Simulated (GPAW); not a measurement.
# InAs (F-43m) in GPAW: a series of runs

Aim: see how the results for InAs move with the level of theory and the settings. Levels: revPBE, TPSS+D4, SCAN+D3, vdW-DF. Tasks: equation of state, band structure.

All numbers are computed with GPAW 26.7.0; they aren't measurements. Logs are shortened: lines on timing, memory, paths and dates and some standing lists are left out, and cuts for length are marked. The log counts tension as positive stress, the text compression.

**The experiment to reproduce.**

A printed reference work, data compilation reports, for a bulk crystal of InAs at 4.2 K: band gap 0.418 eV (direct).

How close the calculation comes is told below.

### 1 The structure

Symmetry: F-43m, No. 216, cubic system. The conventional cell has a = 6.036 Å, b = 6.036 Å, c = 6.036 Å, α = 90.00°, β = 90.00°, γ = 90.00°. In (site symmetry -43m) has 4 As at 2.61 Å as nearest neighbours. As (site symmetry -43m) is surrounded by 4 In at 2.61 Å.

### 2 Equation of state, revPBE

run.py reads:

```python
from ase import Atoms
from ase.eos import EquationOfState
from ase.io import Trajectory
from ase.units import GPa
from gpaw import GPAW, PW

atoms = Atoms(['In', 'As'],
              cell=[[0.0, 3.018, 3.018],
                    [3.018, 0.0, 3.018],
                    [3.018, 3.018, 0.0]],
              scaled_positions=[[0.0, 0.0, 0.0],
                                [0.75, 0.75, 0.75]],
              pbc=True)

traj = Trajectory('eos.traj', 'w')
volumes, energies = [], []
for x in [0.94, 0.96, 0.98, 1.0, 1.02, 1.04, 1.06]:
    a = atoms.copy()
    a.set_cell(atoms.cell * x**(1 / 3), scale_atoms=True)
    calc = GPAW(mode=PW(600),
                xc='revPBE',
                kpts={'size': (6, 6, 6), 'gamma': True},
                occupations={'name': 'fermi-dirac', 'width': 0.05},
                nbands=18,
                convergence={'density': 1e-05, 'energy': 1e-05},
                maxiter=150,
                txt=f'eos-{x:.2f}.txt')
    a.calc = calc
    energies.append(a.get_potential_energy(force_consistent=True))
    volumes.append(a.get_volume())
    p = -a.get_stress()[:3].mean() / GPa
    calc.write(f'eos-{x:.2f}.gpw')
    traj.write(a)
    print(f'{x:.2f} {volumes[-1]:10.4f} A^3 {energies[-1]:14.6f} eV {p:9.3f} GPa', flush=True)

v0, e0, B = EquationOfState(volumes, energies, eos='birchmurnaghan').fit()
print(f'V0 = {v0:.4f} A^3, E0 = {e0:.6f} eV, B0 = {B / GPa:.2f} GPa')
```

Potentials or basis: the program's PAW data sets (release 1.2.1) made for this functional, pw.

Command:

```console
$ OMP_NUM_THREADS=1 python run.py
```

Output:

```text
__  _  _
 | _ |_)|_||  |
 |__||  | ||/\| - 26.7.0

Input parameters:
  mode=PW(ecut=600.0),
  convergence={'density': 1e-05, 'energy': 1e-05},
  kpts=MonkhorstPack(size=(6, 6, 6), gamma=True),
  maxiter=150,
  nbands=18,
  occupations=Occupations(name='fermi-dirac', width=0.05),
  xc=XC(name='revPBE')

Diagonalizing LCAO Hamiltonian
Converting LCAO to pw mode

                     As

       In

Atoms  # Å, Bohr magnetons
|   | symbol |        x |        y |        z |    initial magnetic moments |
|---|--------|----------|----------|----------|-----------------------------|
| 0 |     In | 0.000000 | 0.000000 | 0.000000 | ( 0.0000,  0.0000,  0.0000) |
| 1 |     As | 4.465817 | 4.465817 | 4.465817 | ( 0.0000,  0.0000,  0.0000) |

Unit cell  # Å
| periodic |        x |        y |        z |  lengths |    angles |
|----------|----------|----------|----------|----------|-----------|
|      yes | 0.000000 | 2.977211 | 2.977211 | 4.210412 | 60.000000 |
|      yes | 2.977211 | 0.000000 | 2.977211 | 4.210412 | 60.000000 |
|      yes | 2.977211 | 2.977211 | 0.000000 | 4.210412 | 60.000000 |

Number of symmetries: 24
Symmetry operations  # r_c * U_cc + t_c -> r_c
|    | kind |            matrix            |
|----|------|------------------------------|
|  0 |  E   |  1, 0, 0,  0, 1, 0,  0, 0, 1 |
|  1 |  σ   |  1, 0, 0,  0, 0, 1,  0, 1, 0 |
|  2 |  σ   |  1, 0,-1,  0, 1,-1,  0, 0,-1 |
|  3 |  C3  |  1, 0,-1,  0, 0,-1,  0, 1,-1 |
|  4 |  C3  |  1,-1, 0,  0,-1, 1,  0,-1, 0 |
|  5 |  σ   |  1,-1, 0,  0,-1, 0,  0,-1, 1 |
|  6 |  σ   |  0, 1, 0,  1, 0, 0,  0, 0, 1 |
|  7 |  C3  |  0, 1, 0,  0, 0, 1,  1, 0, 0 |
|  8 |  C2  |  0, 1,-1,  1, 0,-1,  0, 0,-1 |
|  9 |  S4  |  0, 1,-1,  0, 0,-1,  1, 0,-1 |
| 10 |  C3  |  0, 0, 1,  1, 0, 0,  0, 1, 0 |
| 11 |  σ   |  0, 0, 1,  0, 1, 0,  1, 0, 0 |
| 12 |  S4  |  0, 0,-1,  1, 0,-1,  0, 1,-1 |
| 13 |  C3  |  0, 0,-1,  0, 1,-1,  1, 0,-1 |
| 14 |  S4  |  0,-1, 1,  1,-1, 0,  0,-1, 0 |
| 15 |  C2  |  0,-1, 1,  0,-1, 0,  1,-1, 0 |
| 16 |  C3  |  0,-1, 0,  1,-1, 0,  0,-1, 1 |
| 17 |  S4  |  0,-1, 0,  0,-1, 1,  1,-1, 0 |
| 18 |  S4  | -1, 1, 0, -1, 0, 1, -1, 0, 0 |
| 19 |  C3  | -1, 1, 0, -1, 0, 0, -1, 0, 1 |
| 20 |  C3  | -1, 0, 1, -1, 1, 0, -1, 0, 0 |
| 21 |  S4  | -1, 0, 1, -1, 0, 0, -1, 1, 0 |
| 22 |  σ   | -1, 0, 0, -1, 1, 0, -1, 0, 1 |
| 23 |  C2  | -1, 0, 0, -1, 0, 1, -1, 1, 0 |

BZ-sampling:
  Number of BZ points: 216
  Number of IBZ points: 16

  Monkhorst-Pack size: [6, 6, 6]
  Monkhorst-Pack shift: [0.08333333333333333, 0.08333333333333333, 0.08333333333333333]

K-points  # in reciprocal-cell coordinates
|     |                                coordinates |     weight |
|-----|--------------------------------------------|------------|
|   0 | (  0.00000000,   0.00000000,   0.00000000) | 0.00462963 |
|   1 | (  0.16666667,   0.16666667,   0.00000000) | 0.02777778 |
|   2 | (  0.16666667,   0.16666667,   0.16666667) | 0.03703704 |
|   3 | (  0.33333333,   0.16666667,   0.16666667) | 0.05555556 |
|   4 | (  0.33333333,   0.33333333,  -0.33333333) | 0.05555556 |
|   5 | (  0.33333333,   0.33333333,   0.00000000) | 0.02777778 |
|   6 | (  0.33333333,   0.33333333,   0.16666667) | 0.11111111 |
|   7 | (  0.33333333,   0.33333333,   0.33333333) | 0.03703704 |
|   8 | (  0.50000000,   0.33333333,  -0.33333333) | 0.11111111 |
|   9 | (  0.50000000,   0.33333333,  -0.16666667) | 0.05555556 |
| ... |                                            |            |
|  15 | (  0.50000000,   0.50000000,   0.50000000) | 0.01851852 |

Plane wave coefficients: 1807
Cutoff: 600.0 eV

Spin-components: 1 (collinear spins)
Bands:           18
Projectors:      11
Spin-degeneracy: 2
Datatype:        complex128

Parallelization:
  kpt:    1
  domain: 1
  band:   1

Density:
  Valence electrons: 18.0
  Components: 1
  Grid points: [24 24 24]
  Charge: 0.0  # |e|

Potential:
  Grid points: [24 24 24]

species:
  In:
    name:    Indium
    Z:       49.0
    valence: 13
    core:    36
    charge:  0.0  # [|e|]
    compensation charges:
      type: gauss
      rc: 0.36  # [Å]
      lmax: 2
    cutoffs:
      filter: 2.09  # [Å]
      core: 2.48  # [Å]
    projectors
    | kind |    occ | energy [eV] | rcut [Å] |
    |------|--------|-------------|----------|
    |   5s |  2.000 |      -8.129 |    1.185 |
    |   5p |  1.000 |      -2.456 |    1.244 |
    |   4d | 10.000 |     -18.611 |    1.148 |
    |    s |        |      19.083 |    1.185 |
    |    p |        |      24.755 |    1.244 |
    |    d |        |       8.601 |    1.148 |

    Using partial waves for In as LCAO basis

  As:
    name:    Arsenic
    Z:       33.0
    valence: 5
    core:    28
    charge:  0.0  # [|e|]
    compensation charges:
      type: gauss
      rc: 0.33  # [Å]
      lmax: 2
    cutoffs:
      filter: 1.87  # [Å]
      core: 2.96  # [Å]
    projectors
    | kind |    occ | energy [eV] | rcut [Å] |
    |------|--------|-------------|----------|
    |   4s |  2.000 |     -14.425 |    1.058 |
    |   4p |  3.000 |      -5.155 |    1.058 |
    |    s |        |      12.786 |    1.058 |
    |    p |        |      22.056 |    1.058 |
    |    d |        |       0.000 |    1.058 |

    Using partial waves for As as LCAO basis

Reference energy: -221489.167599  # eV

eigensolver:
  PPCG
  Converge bands: occupied
  niter=2

density mixing:
  MSR1-Mixer
  Pratt-step length: 0.05
  Maximum mixing coefficient: 0.75
  Old densities: 10
  SVD Regularization: 0.005
  Good broyden scale: 1.0
  Trust region scale: 1.0
  Backstep threshold: 4.0
  History deletion threshold: 6.0
  Fourier metric: weight=20.0, sigma=0.015

occupation numbers:
  Fermi-Dirac:
    width: 0.0500  # eV

poisson solver:
  ecut: 4800.0  # eV

xc functional:
  name: revPBE with 2 nearest neighbor stencil

convergence criteria:
- Maximum integral of absolute [dens]ity change: 1e-05 electrons / valence electron
- Maximum [total energy] change in last 3 cyles: 1e-05 eV / valence electron
- Maximum integral of absolute [eigenst]ate change: 4e-08 eV^2 / valence electron
maximum number of iterations: 150

SCF iterations
|iter     | |      energy | eigst |  dens |
|---------|-|-------------|-------|-------|
|iter:   1| |   -7.400863 | -0.34 |       |
|iter:   2| |   -7.355787 | -2.35 | -1.16 |
|iter:   3| |   -7.186701 | -1.88 | -1.20 |
|iter:   4| |   -7.190137 | -3.21 | -1.79 |
|iter:   5| |   -7.190722 | -3.98 | -2.28 |
|iter:   6| |   -7.190778 | -5.48 | -3.07 |
|iter:   7| |   -7.190787c| -6.43 | -3.50 |
|iter:   8| |   -7.190787c| -7.85c| -4.46 |
|iter:   9| |   -7.190788c| -7.82c| -5.09c|

Converged in 9 steps
Energy contributions relative to reference atoms: (reference = -221489.167599)

Energy contributions:
  Kinetic:          32.153442
  Coulomb:         -28.934491
  Zero:              0.142412
  External:          0.000000
  Xc:              -10.551761
  Entropy:          -0.000779
  Spinorbit:         0.000000
  ----------------------------
  Free energy:      -7.191177
  Extrapolated:     -7.190788

dipole moment: (-16.768568, -16.768568, -16.768568)  # |e|*Ang

Fermi level: 5.536
Eigenvalues  # (at kpt = [0.000, 0.000, 0.000])
| band index |      eig [eV] | occ [0-2] |
|------------|---------------|-----------|
|          0 |        -9.002 |     2.000 |
|          1 |        -9.002 |     2.000 |
|          2 |        -9.002 |     2.000 |
|          3 |        -8.857 |     2.000 |
|          4 |        -8.857 |     2.000 |
|          5 |        -6.710 |     2.000 |
[... 10 lines left out ...]
|         16 |        16.067 |     0.000 |
|         17 |        16.067 |     0.000 |

Gap: 0.142 eV
Transition (v -> c):
  (s=0, k=0, n=8, [0.00, 0.00, 0.00]) -> (s=0, k=0, n=9, [0.00, 0.00, 0.00])
No difference between direct/indirect transitions

Stress tensor  # eV/Ang^3
|         x |         y |         z |
|-----------|-----------|-----------|
| -0.052686 | -0.000000 | -0.000000 |
| -0.000000 | -0.052686 |  0.000000 |
| -0.000000 |  0.000000 | -0.052686 |

# Writing to eos-0.96.gpw (mode='')
```

Wall time 67 s (1 thread of Arm Neoverse V1, shared host); peak memory 0.23 GiB.

What came out:

* Equilibrium volume: 30.20 Å³/atom (rough: see the caveat)
* Bulk modulus: 47 GPa (rough)

Energy against volume, from the lowest point:
```csv
volume (Å³/atom),energy (meV/atom)
25.840,115.87
26.389,83.74
26.939,57.45
27.489,36.38
28.039,20.06
28.588,8.08
29.138,0.00
```

Caveat: the minimum lies near or beyond the end of the volumes run.

### 3 Equation of state, TPSS+D4

run.py reads:

```python
from ase.calculators.mixing import SumCalculator
from ase.eos import EquationOfState
from ase.io import Trajectory
from ase.spacegroup import crystal
from ase.units import GPa
from dftd4.ase import DFTD4
from gpaw import GPAW, PW

# In 4a
# As 4c
atoms = crystal(['In', 'As'],
                basis=[[0.0, 0.0, 0.0],
                       [0.25, 0.25, 0.25]],
                spacegroup=216, setting=1,  # F-43m
                cellpar=[6.036, 6.036, 6.036, 90.0, 90.0, 90.0],
                primitive_cell=True)

traj = Trajectory('eos.traj', 'w')
volumes, energies = [], []
for x in [0.94, 0.96, 0.98, 1.0, 1.02, 1.04, 1.06]:
    a = atoms.copy()
    a.set_cell(atoms.cell * x**(1 / 3), scale_atoms=True)
    calc = GPAW(mode=PW(600),
                xc='MGGA_X_TPSS+MGGA_C_TPSS',
                kpts={'size': (6, 6, 6), 'gamma': True},
                occupations={'name': 'fermi-dirac', 'width': 0.05},
                nbands=18,
                convergence={'density': 1e-05, 'energy': 1e-05},
                eigensolver='davidson',
                maxiter=150,
                txt=f'eos-{x:.2f}.txt')
    a.calc = SumCalculator([calc, DFTD4(method='tpss')])
    energies.append(a.get_potential_energy())
    volumes.append(a.get_volume())
    p = -a.get_stress()[:3].mean() / GPa
    calc.write(f'eos-{x:.2f}.gpw')
    traj.write(a)
    print(f'{x:.2f} {volumes[-1]:10.4f} A^3 {energies[-1]:14.6f} eV {p:9.3f} GPa', flush=True)

v0, e0, B = EquationOfState(volumes, energies, eos='birchmurnaghan').fit()
print(f'V0 = {v0:.4f} A^3, E0 = {e0:.6f} eV, B0 = {B / GPa:.2f} GPa')
```

Potentials or basis: GPAW PAW data sets (gpaw-data 1.2.1), pw.

Command:

```console
$ OMP_NUM_THREADS=1 python run.py
```

Output:

```text
__  _  _
 | _ |_)|_||  |
 |__||  | ||/\| - 26.7.0

Input parameters:
  mode=PW(ecut=600.0),
  convergence={'density': 1e-05, 'energy': 1e-05},
  eigensolver=Davidson(niter=2),
  kpts=MonkhorstPack(size=(6, 6, 6), gamma=True),
  maxiter=150,
  nbands=18,
  occupations=Occupations(name='fermi-dirac', width=0.05),
  xc=XC(name='MGGA_X_TPSS+MGGA_C_TPSS')

Diagonalizing LCAO Hamiltonian
Converting LCAO to pw mode

           As

       In

Atoms  # Å, Bohr magnetons
|   | symbol |        x |        y |        z |    initial magnetic moments |
|---|--------|----------|----------|----------|-----------------------------|
| 0 |     In | 0.000000 | 0.000000 | 0.000000 | ( 0.0000,  0.0000,  0.0000) |
| 1 |     As | 1.478195 | 1.478195 | 1.478195 | ( 0.0000,  0.0000,  0.0000) |

Unit cell  # Å
| periodic |        x |        y |        z |  lengths |    angles |
|----------|----------|----------|----------|----------|-----------|
|      yes | 0.000000 | 2.956391 | 2.956391 | 4.180968 | 60.000000 |
|      yes | 2.956391 | 0.000000 | 2.956391 | 4.180968 | 60.000000 |
|      yes | 2.956391 | 2.956391 | 0.000000 | 4.180968 | 60.000000 |

Number of symmetries: 24
Symmetry operations  # r_c * U_cc + t_c -> r_c
|    | kind |            matrix            |
|----|------|------------------------------|
|  0 |  E   |  1, 0, 0,  0, 1, 0,  0, 0, 1 |
|  1 |  σ   |  1, 0, 0,  0, 0, 1,  0, 1, 0 |
|  2 |  σ   |  1, 0,-1,  0, 1,-1,  0, 0,-1 |
|  3 |  C3  |  1, 0,-1,  0, 0,-1,  0, 1,-1 |
|  4 |  C3  |  1,-1, 0,  0,-1, 1,  0,-1, 0 |
|  5 |  σ   |  1,-1, 0,  0,-1, 0,  0,-1, 1 |
|  6 |  σ   |  0, 1, 0,  1, 0, 0,  0, 0, 1 |
|  7 |  C3  |  0, 1, 0,  0, 0, 1,  1, 0, 0 |
|  8 |  C2  |  0, 1,-1,  1, 0,-1,  0, 0,-1 |
|  9 |  S4  |  0, 1,-1,  0, 0,-1,  1, 0,-1 |
| 10 |  C3  |  0, 0, 1,  1, 0, 0,  0, 1, 0 |
| 11 |  σ   |  0, 0, 1,  0, 1, 0,  1, 0, 0 |
| 12 |  S4  |  0, 0,-1,  1, 0,-1,  0, 1,-1 |
| 13 |  C3  |  0, 0,-1,  0, 1,-1,  1, 0,-1 |
| 14 |  S4  |  0,-1, 1,  1,-1, 0,  0,-1, 0 |
| 15 |  C2  |  0,-1, 1,  0,-1, 0,  1,-1, 0 |
| 16 |  C3  |  0,-1, 0,  1,-1, 0,  0,-1, 1 |
| 17 |  S4  |  0,-1, 0,  0,-1, 1,  1,-1, 0 |
| 18 |  S4  | -1, 1, 0, -1, 0, 1, -1, 0, 0 |
| 19 |  C3  | -1, 1, 0, -1, 0, 0, -1, 0, 1 |
| 20 |  C3  | -1, 0, 1, -1, 1, 0, -1, 0, 0 |
| 21 |  S4  | -1, 0, 1, -1, 0, 0, -1, 1, 0 |
| 22 |  σ   | -1, 0, 0, -1, 1, 0, -1, 0, 1 |
| 23 |  C2  | -1, 0, 0, -1, 0, 1, -1, 1, 0 |

BZ-sampling:
  Number of BZ points: 216
  Number of IBZ points: 16

  Monkhorst-Pack size: [6, 6, 6]
  Monkhorst-Pack shift: [0.08333333333333333, 0.08333333333333333, 0.08333333333333333]

K-points  # in reciprocal-cell coordinates
|     |                                coordinates |     weight |
[... 82 lines left out ...]
    |    p |        |      22.016 |    1.058 |
    |    d |        |       0.000 |    1.058 |

    Using partial waves for As as LCAO basis

Reference energy: -221478.393260  # eV

eigensolver:
  Davidson
  Converge bands: occupied
  niter=2

density mixing:
  MSR1-Mixer
  Pratt-step length: 0.05
  Maximum mixing coefficient: 0.75
  Old densities: 10
  SVD Regularization: 0.005
  Good broyden scale: 1.0
  Trust region scale: 1.0
  Backstep threshold: 4.0
  History deletion threshold: 6.0
  Fourier metric: weight=20.0, sigma=0.015

occupation numbers:
  Fermi-Dirac:
    width: 0.0500  # eV

poisson solver:
  ecut: 4800.0  # eV

xc functional:
  name: MGGA_X_TPSS+MGGA_C_TPSS with 2 nearest neighbor stencil

convergence criteria:
- Maximum integral of absolute [dens]ity change: 1e-05 electrons / valence electron
- Maximum [total energy] change in last 3 cyles: 1e-05 eV / valence electron
- Maximum integral of absolute [eigenst]ate change: 4e-08 eV^2 / valence electron
maximum number of iterations: 150

SCF iterations
|iter     | |      energy | eigst |  dens |
|---------|-|-------------|-------|-------|
|iter:   1| |   54.666559 | +2.18 |       |
|iter:   2| |  -20.989090 | -0.02 | -0.93 |
|iter:   3| |  -21.240160 | -1.79 | -1.16 |
|iter:   4| |  -21.015194 | -1.89 | -1.18 |
|iter:   5| |  -21.039765 | -2.79 | -1.56 |
|iter:   6| |  -21.041780 | -3.14 | -1.65 |
|iter:   7| |  -21.040350 | -3.76 | -2.19 |
|iter:   8| |  -21.040402 | -5.06 | -2.45 |
|iter:   9| |  -21.040296c| -5.46 | -2.51 |
|iter:  10| |  -21.040188 | -6.17 | -2.59 |
|iter:  11| |  -21.040093 | -6.40 | -2.62 |
|iter:  12| |  -21.039710 | -4.93 | -2.67 |
|iter:  13| |  -21.039731 | -5.78 | -3.09 |
|iter:  14| |  -21.039738c| -6.30 | -3.70 |
|iter:  15| |  -21.039738c| -7.50c| -4.39 |
|iter:  16| |  -21.039738c| -8.16c| -4.88 |
|iter:  17| |  -21.039738c| -9.19c| -5.65c|

Converged in 17 steps
Energy contributions relative to reference atoms: (reference = -221478.393260)

Energy contributions:
  Kinetic:          32.060176
  Coulomb:         -28.845877
  Zero:              0.334104
  External:          0.000000
  Xc:              -24.587966
  Entropy:          -0.000350
  Spinorbit:         0.000000
  ----------------------------
  Free energy:     -21.039913
  Extrapolated:    -21.039738

dipole moment: (-23.147107, -23.147107, -23.147107)  # |e|*Ang

Fermi level: 5.706
Eigenvalues  # (at kpt = [0.000, 0.000, 0.000])
| band index |      eig [eV] | occ [0-2] |
|------------|---------------|-----------|
|          0 |        -8.989 |     2.000 |
|          1 |        -8.989 |     2.000 |
|          2 |        -8.989 |     2.000 |
|          3 |        -8.843 |     2.000 |
|          4 |        -8.843 |     2.000 |
|          5 |        -6.933 |     2.000 |
[... 10 lines left out ...]
|         16 |        16.276 |     0.000 |
|         17 |        16.276 |     0.000 |

Gap: 0.281 eV
Transition (v -> c):
  (s=0, k=0, n=8, [0.00, 0.00, 0.00]) -> (s=0, k=0, n=9, [0.00, 0.00, 0.00])
No difference between direct/indirect transitions

Stress tensor  # eV/Ang^3
|         x |         y |         z |
|-----------|-----------|-----------|
| -0.049066 |  0.000000 |  0.000000 |
|  0.000000 | -0.049066 | -0.000000 |
|  0.000000 | -0.000000 | -0.049066 |

# Writing to eos-0.94.gpw (mode='')
```

stdout:

```text
0.94    51.6792 A^3     -22.042464 eV     4.580 GPa
0.96    52.7787 A^3     -22.068274 eV     2.966 GPa
0.98    53.8783 A^3     -22.083692 eV     1.545 GPa
1.00    54.9778 A^3     -22.089770 eV     0.283 GPa
1.02    56.0774 A^3     -22.087925 eV    -0.859 GPa
1.04    57.1770 A^3     -22.078593 eV    -1.889 GPa
1.06    58.2765 A^3     -22.062558 eV    -2.810 GPa
V0 = 55.2439 A^3, E0 = -22.090126 eV, B0 = 58.58 GPa
```

Wall time 5.5 min (1 thread of Arm Neoverse V1, shared host); peak memory 0.88 GiB.

What came out:

* Equilibrium volume: 27.62 Å³/atom (rough: see the caveat)
* Bulk modulus: 59 GPa (rough)

Energy against volume, from the lowest point:
```csv
volume (Å³/atom),energy (meV/atom)
25.840,23.83
26.389,10.85
26.939,3.06
27.489,0.00
28.039,0.94
28.588,5.61
29.138,13.63
```

Caveat: the PAW data sets were made with another functional, which shifts forces and pressure a little.

(Part 1 of 2 ends here.)
